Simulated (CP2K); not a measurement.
Runs of CP2K 2026.2 on YS. The structure is cubic, space group Fm-3m (No. 225). Conventional cell: a = 5.487 Å, b = 5.487 Å, c = 5.487 Å, α = 90.00°, β = 90.00°, γ = 90.00°. Around Y (site symmetry m-3m) lie 6 S at 2.74 Å. Around S (site symmetry m-3m) lie 6 Y at 2.74 Å. 

```tsv
task	level	potentials or basis	smearing	EPS_DEFAULT	NGRIDS	points a segment of the path (NPOINTS)	bands added on the path	CUTOFF of the grids	gap on the mesh (eV)	pressure (GPa)	V0 of scaled cells (Å³/atom)	B0 (GPa)
band structure	TASK	POTENTIAL_UZH Y GTH-SCAN-q11, S GTH-SCAN-q6; TZVP-MOLOPT-SCAN-GTH basis	fermi-dirac 0.1 eV	1.0E-9	5	8	4	675 Ry	none	8.7	-	-
band structure	LDA	GTH_POTENTIALS Y GTH-PADE-q11, S GTH-PADE-q6; TZVP-MOLOPT-PBE-GTH basis	fermi-dirac 0.01 eV	1.0E-9	5	6	2	450 Ry	none	-4.3	-	-
band structure	SCAN	POTENTIAL_UZH Y GTH-SCAN-q11, S GTH-SCAN-q6; TZVP-MOLOPT-SCAN-GTH basis	fermi-dirac 0.1 eV	1.0E-9	4	6	4	675 Ry	none	(b)	-	-
equation of state	LDA	GTH_POTENTIALS Y GTH-PADE-q11, S GTH-PADE-q6; TZVP-MOLOPT-PBE-GTH basis	fermi-dirac 0.0259 eV	1.0E-10	5	-	-	450 Ry	-	-	19.80	112
equation of state	r2SCAN	POTENTIAL_UZH Y GTH-SCAN-q11, S GTH-SCAN-q6; TZVP-MOLOPT-SCAN-GTH basis	fermi-dirac 0.05 eV	1.0E-9	5	-	-	675 Ry	-	-	(a)	102
```

Alike in all rows: no spin polarisation; cell as given; k mesh 8 × 8 × 8.

Estimate the missing entries.

(a) 21.09; (b) 2.1.

Caveats: the basis of atomic orbitals isn't converged, which shifts pressures, moduli and gaps; the potentials were made for another functional, which shifts forces and pressure (some runs).

A k mesh can miss the band edges, and the runs leave out spin-orbit coupling on Y.

A gap of «none» marks a metal or a gap under the smearing width.

Not every run made on this cell is shown here.

Wall time of the runs with 2 atoms in the input: LDA band structure, 45 s; TASK band structure, 2.9 min; SCAN band structure, 3.2 min; LDA equation of state, 8 min; r2SCAN equation of state, 24 min. They ran on one thread of Arm Neoverse V1 or Arm Neoverse V2. Each time covers all that its run computed. The hosts were shared, so the times are rough.
